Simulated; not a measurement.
FeAs, single run

The command:

```bash
dft run input.yaml --threads 1 --pin off --max-ram 2560MiB --backend cpu --events-out ev --progress --plain --runs-dir out
```

The input file (plane waves):

```yaml
crystal:
  lattice:
    - [5.989527, 0.0, 0.0]
    - [0.0, 5.404286, 0.0]
    - [0.0, 0.0, 3.351472]
  atoms:
    - { symbol: Fe, position: [0.19, 0.01, 0.25] }
    - { symbol: Fe, position: [0.81, 0.99, 0.75] }
    - { symbol: Fe, position: [0.69, 0.49, 0.75] }
    - { symbol: Fe, position: [0.31, 0.51, 0.25] }
    - { symbol: As, position: [0.58, 0.2, 0.25] }
    - { symbol: As, position: [0.42, 0.8, 0.75] }
    - { symbol: As, position: [0.08, 0.3, 0.75] }
    - { symbol: As, position: [0.92, 0.7, 0.25] }
  symmetry: { tolerance: 0.0003 }
kpoints:
  mp_grid: { grid: [3, 4, 5], shift: [0, 0, 0] }
magnetization:
  spin_polarized: false
scf:
  occupations: { method: gaussian, width: 0.0216 }
  max_iter: 80
hamiltonian:
  pseudopotentials: { kind: paw }
  xc: pbesol
basis:
  ecutwfc: "120 eV"
output:
  forces: true
  stress: true
  eigenvalues: true
```

Origin of the cell: a database entry, scaled a little.

Output (shortened):

```
Warning: basis.ecutwfc = 120 eV is below the records' recommended 420 eV, and the density's cutoff is lower with it unless basis.ecutrho_ratio is high enough to keep the records' density cuto […]
Pseudopotentials: kind: paw
Pseudopotential: Fe, paw, valence charge 16, recommended cutoff 420 eV (normal), Fe.paw
Pseudopotential: As, paw, valence charge 15, recommended cutoff 420 eV (normal), As.paw
Functional definition: PBEsol
  exchange = pbesol_x
  correlation = pbesol_c
Crystal: 8 atoms, lattice volume = 108.484 Å³
Basis set: ecut = 120 eV, 311 PW (Γ), exchange–correlation on 48×40×24 points (8 copies of the dense FFT grid, shifted against one another)
Bands: 75, of which v1, the nominal top of the filled ones, is band 62 counted from 1 (61 counted from 0)
Symmetry: 8 space group operations
Space group: Pnma (ITA 62), of the structure as read, at distance tolerance 1.4e-3 Å
k-points: 18 of 60
[… 5 lines left out …]
Initial density: superposition of atomic densities (neutral atoms: chi_scale 0, normalization atom), corrected by the library's trained network
Functional: x = pbesol(κ = 0.804, μ = 0.123457), c = pbesol(β = 0.046)
SCF iter   1: F=—  HF=-36428.051034 eV  Δρ=1.18e0  dr2=1.12e3  defer=15
SCF iter   2: F=—  HF=-36053.341312 eV  Δρ=7.33e-1  dr2=3.39e2  defer=118
SCF iter   3: F=—  HF=-35903.537877 eV  Δρ=7.85e-2  dr2=6.54e0  defer=128
SCF iter   4: F=—  HF=-35902.153399 eV  Δρ=2.35e-2  dr2=6.13e-1  defer=115
[… 5 lines left out …]
SCF iter  10: F=—  HF=-35901.948171 eV  Δρ=7.23e-5  dr2=2.43e-6  defer=108
SCF iter  11: F=—  HF=-35901.948171 eV  Δρ=4.03e-5  dr2=7.65e-7  defer=108
SCF iter  12: F=—  HF=-35901.948171 eV  Δρ=2.10e-5  dr2=2.10e-7  defer=108
SCF iter  13: F=-35901.948171 eV  HF=-35901.948171 eV  Δρ=7.45e-6  dr2=2.39e-8
SCF 1 converged in 13 iterations: F = -35901.948171 eV  dr2 = 2.39e-8
SCF converged after 13 iterations
Free energy (F): -35901.948171 eV
Harris-Foulkes:  -35901.948171 eV  (|F-HF|=7.31e-9)
Internal energy: -35901.942665 eV  (E = F + TS)
E sigma→0 (E₀):  -35901.945418 eV
Entropy (-TS):   -0.005506 eV (-0.688 meV/atom)
[… 21 lines left out …]
  atom   4  Fe     2.680896    -8.828757     0.000000
  atom   5  As     1.578962    -2.540965     0.000000
  atom   6  As    -1.578962     2.540965     0.000000
  atom   7  As     1.578962     2.540965     0.000000
  atom   8  As    -1.578962    -2.540965     0.000000
  max |Σ_I F_I| component: 6.66e-16 eV/Å
--- Stress (GPa, compression-positive) ---
     -208.156099       0.000000       0.000000
        0.000000    -195.530753       0.000000
        0.000000       0.000000    -150.857921
  P = ⅓ Tr σ = -184.8483 GPa (-1848.483 kbar)
```

Question: What went wrong?

Answer: It holds a cutoff far too low: `basis.ecutwfc` typed as "120 eV". Self-consistency was reached. Its numbers aren't properties of the system.

The run took 3.7 s on 1 thread of Arm Neoverse V2, with other jobs on the host, peak memory 0.3 GiB, from the program's own first density.
